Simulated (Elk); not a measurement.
# Pt: equation of state with PBEsol

Pt:

```
Pt
1.0
     0.00000    1.96090    1.96090
     1.96090    0.00000    1.96090
     1.96090    1.96090    0.00000
Pt
1
Cartesian
  0.0000 0.0000 0.0000
```

```
Program             : Elk 11.2.3 (patched build)
Task                : equation of state
Functional          : PBEsol
Potentials or basis : APW+lo converged
rgkmax              : 10
k mesh              : 12 × 12 × 12
Occupations         : fermi-dirac, width 0.05 eV
Spin                : no spin polarisation
Muffin-tin radii    : Pt 2.45 bohr
gmaxvr              : 20
lmaxapw             : 10
lmaxo               : 8
nrmtscf             : 1.5
nxlo                : 2
lorbcnd             : yes
nempty              : 8
epspot              : 1e-06
epsengy             : 1e-05
maxscl              : 120
tforce              : yes
```

* Equilibrium volume: 15.05 Å³/atom
* Bulk modulus: 286 GPa
* Pressure derivative of the bulk modulus: 5.3

Energy against volume, from the lowest point:
| volume (Å³/atom) | energy (meV/atom) |
| --- | --- |
| 14.175 | 51.22 |
| 14.477 | 20.93 |
| 14.778 | 4.39 |
| 15.080 | 0.00 |
| 15.381 | 6.23 |
| 15.683 | 21.82 |
| 15.985 | 45.74 |

All runs of the series together: 3.2 min on 2 threads of Arm Neoverse V1 (shared host).

Spin-orbit coupling is left out, which matters for the levels of Pt.
